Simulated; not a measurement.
Calculated field gradients at the nuclei for CdS

The cell is an entry of the Crystallography Open Database (COD), its atoms then relaxed with PBE in this cell.

```cif
data_structure
_symmetry_space_group_name_H-M 'P 1'
_symmetry_Int_Tables_number 1
_cell_length_a 4.1500
_cell_length_b 4.1500
_cell_length_c 6.7370
_cell_angle_alpha 90.000
_cell_angle_beta 90.000
_cell_angle_gamma 120.000
_cell_volume 100.48
loop_
_atom_site_label
_atom_site_type_symbol
_atom_site_fract_x
_atom_site_fract_y
_atom_site_fract_z
_atom_site_occupancy
Cd1 Cd 0.33333 0.66667 0.99897 1
Cd2 Cd 0.66667 0.33333 0.49897 1
S3 S 0.33333 0.66667 0.37603 1
S4 S 0.66667 0.33333 0.87603 1
```

Atom numbers follow the list; atoms alike are taken as one site, whose name carries the number of the first.

All values are calculated (DFT, PBE, plane waves and PAW, scalar-relativistic, 420 eV cutoff, Γ-centred 12×12×7 k-points, Fermi–Dirac smearing 0.02 eV), not measured.

C_Q = eQV_zz/h, which is 24.18 MHz for Q = 1 b and V_zz = 10²¹ V/m²; η = (V_xx − V_yy)/V_zz.

³³S: I = 3/2, Q = -69.40 mb. Quadrupole moments are those of Pyykkö's year-2017 table.

Question: Which values are expected at the nuclei?

Answer: 

```csv
site,atoms (order as listed),first shell,"V_xx, V_yy, V_zz (10²¹ V/m²)",η,C_Q (MHz)
Cd,"1, 2",4 S at 2.54 Å,"-0.14, -0.14, 0.29",0.00,–
S,"3, 4",4 Cd at 2.54 Å,"0.033, 0.033, -0.066",0.00,0.111
```

An axis of threefold or higher order runs through Cd and S, so V_zz lies along it and η is zero.

Cd has no stable isotope with a ground-state quadrupole moment in the table, so no C_Q is given.

Without spin–orbit coupling (the program notes it for Cd) the gradients can shift by some per cent, and by up to a factor of two, as the program warns.

The run behind this (4 atoms in its input) needed 26 s of wall time on one thread of AMD EPYC 9R14 (Zen 4), with a peak memory of 0.58 GiB. The command was `dft run input.yaml --threads 1 --pin off --max-ram 3072MiB --backend cpu --events-out ev --progress --plain --runs-dir out`. The host was shared with other jobs. The program was a development build.
